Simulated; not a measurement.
The system is SnAs.

```
Sn As
1.0
     0.00000    2.84050    2.84050
     2.84050    0.00000    2.84050
     2.84050    2.84050    0.00000
Sn As
1 1
Direct
  0.00000 0.00000 0.00000
  0.50000 0.50000 0.50000
```

Program: an electronic-structure code. Alike in all runs: cell as given; k mesh 8 × 8 × 8. Hardware: 1 thread of Arm Neoverse V2, with other jobs on the host.

Question: Order these runs on this cell by their wall time, lowest first.
A. task single point; level BPBE; potentials or basis PseudoDojo standard (PBE files); spin off; cutoff (eV) 1143; smearing fermi-dirac 0.1 eV; other keys magnetization = left out
B. task electron localisation function; level PBEsol+D3(BJ)-ATM; potentials or basis PseudoDojo standard (PBEsol files); spin non-collinear, ferromagnetic start; cutoff (eV) 1143; smearing cold 0.05 eV
C. task single point; level PBE; potentials or basis built-in PAW; spin off; cutoff (eV) 420; smearing fermi-dirac 0.05 eV

Answer: C (1.4 s), A (5.4 s), B (46 s).

Caveats: the starting moments weren't kept (some runs).
